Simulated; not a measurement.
MgH12Cl2O6 — 25Mg NMR of the central transition

Cell: an entry of the Crystallography Open Database (COD), ions relaxed with PBE at fixed cell.

Space group C2/m (No. 12); a = 9.8607, b = 7.1071, c = 6.0737 Å, β = 93.76°.

```
site  Wyckoff  site symmetry       x       y       z
  Mg       2a            2/m  0.0000  0.0000  0.0000
  H2       4i              m  0.2441  0.0000  0.2619
  H4       4i              m  0.2753  0.0000  0.0084
  H6       8j              1  0.5246  0.8032  0.2841
 H10       8j              1  0.3840  0.7018  0.3221
  Cl       4i              m  0.3163  0.0000  0.6118
 O16       4i              m  0.2027  0.0000  0.1100
 O18       8j              1  0.4573  0.7115  0.2222
```

One atom of each set is listed; the run and its k-mesh use a cell of 21 atoms with edges of 6.08, 6.08, 6.07 Å.

Level of theory: DFT, PBE, plane waves and PAW, scalar-relativistic, 420 eV cutoff, Γ-centred 4×4×4 k-points, Fermi–Dirac smearing 0.02 eV.

25Mg has I = 5/2 and Q = 199.4 mb (Pyykkö 2018); at 16.4 T its Larmor frequency is ν₀ = 42.8 MHz. Only the quadrupole interaction is simulated: positions count from each site's isotropic chemical shift, and J coupling is left out, as are shift anisotropy and dipolar coupling, which fast spinning averages.

Problem. What does the 25Mg spectrum (fast magic-angle spinning) show for each site?

Solution. 

| site | first shell | C_Q (MHz) | η | P_Q (MHz) | δ_QIS (ppm) | breadth (kHz) |
| --- | --- | --- | --- | --- | --- | --- |
| Mg | 6 O at 2.07–2.08 Å | 1.22 | 0.06 | 1.22 | -4.86 | 0.454 |

δ_QIS = −(ν_Q²/30ν₀²)[I(I+1) − 3/4](1 + η²/3) × 10⁶ ppm with ν_Q = 3|C_Q|/[2I(2I−1)]; it falls as 1/B₀² in ppm, and the breadth as 1/B₀ in kHz.

Run time: the run behind this (21 atoms in its input) took 78 s of wall time on one thread of Intel Xeon Platinum 8488C (Sapphire Rapids). Command: `dft run input.yaml --threads 1 --pin off --max-ram 2560MiB --backend cpu --events-out ev --progress --plain --runs-dir out`. The host was shared with other jobs. The program was a development build.
